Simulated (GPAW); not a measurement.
Runs of GPAW 26.7.0 on AlAs. It takes space group F-43m (No. 216, cubic). The conventional cell has a = 5.661 Å, b = 5.661 Å, c = 5.661 Å, α = 90.00°, β = 90.00°, γ = 90.00°. As (site symmetry -43m) has 4 Al at 2.45 Å as nearest neighbours. Al (site symmetry -43m) has 4 As at 2.45 Å as nearest neighbours. 

| task | level | potentials or basis | spin | cell | k mesh | cutoff (eV) | smearing | maxiter | eigensolver | band path | band points | spin axis theta (degrees) | other keys | gap on the mesh (eV) | pressure (GPa) | relaxed volume (Å³/atom) |
| --- | --- | --- | --- | --- | --- | --- | --- | --- | --- | --- | --- | --- | --- | --- | --- | --- |
| single point | LDA | the program's PAW data sets (release 1.2.1) made for this functional, pw | off | as given | 7 × 7 × 7 | 450 | fermi-dirac 0.05 eV | 80 | - | - | - | - | - | (a) | -1.0 | - |
| band structure | OLYP | PAW data sets generated in the run's folder for this functional, pw | SOC, no magnetisation | as given | 8 × 8 × 8 | 600 | fermi-dirac 0.05 eV | 150 | davidson | GXWKGLUWLK,UX | 60 | 0 | - | 1.63 | 3.6 | - |
| single point | RPBE | the program's PAW data sets (release 1.2.1) made for this functional, pw | off | as given | 8 × 8 × 8 | 600 | gaussian 0.05 eV | 150 | - | - | - | - | - | (b) | 4.5 | - |
| single point | PBE | GPAW PAW data sets (gpaw-data 1.2.1), pw | off | as given | 8 × 8 × 8 | 600 | gaussian 0.019 eV | 150 | - | - | - | - | - | 1.43 | 2.9 | - |
| single point | PBE | GPAW PAW data sets (gpaw-data 1.2.1), pw | off | as given | 8 × 8 × 8 | 500 | fermi-dirac 0.05 eV | 50 | - | - | - | - | several, not listed | 1.43 | 2.9 | - |
| relaxation of cell and atoms | PBEsol+D4 | PAW data sets generated in the run's folder for this functional, pw | off | relaxed | 8 × 8 × 8 | 600 | fermi-dirac 0.05 eV | 150 | - | - | - | - | - | 1.31 | 0.0 | 22.55 |
| relaxation of cell and atoms | PBE+D3(BJ) | GPAW PAW data sets (gpaw-data 1.2.1), pw | off | relaxed | 8 × 8 × 8 | 600 | fermi-dirac 0.05 eV | 150 | - | - | - | - | - | 1.44 | 0.0 | 22.82 |

Problem. Estimate the missing entries.

Solution. (a) 1.45; (b) 1.51.

Caveats: the cutoff is short for stress and forces, so pressures can be off by a GPa or more (some runs); the real-space grid changes only in steps as the cell moves (some runs); an odd mesh through Γ misses points on the zone boundary, where band edges often lie (some runs); spin-orbit coupling was added after a scalar SCF, so levels and gaps hold it while energy, forces, pressure and moments don't (some runs); this program's spin-orbit splittings come out too wide for heavy elements (some runs).

A k mesh can miss the band edges, and rows without SOC leave out spin-orbit coupling on As.

Wall time of the runs with 2 atoms in the input: LDA single point, 3.4 s; PBE single point (2 runs), 6.8 to 10 s each; RPBE single point, 10 s; OLYP band structure, 20 s; PBE+D3(BJ) cell relaxation, 26 s; PBEsol+D4 cell relaxation, 52 s. They ran on one thread of Arm Neoverse V1 or Arm Neoverse V2. Each time covers all that its run computed. The hosts were shared with other jobs.
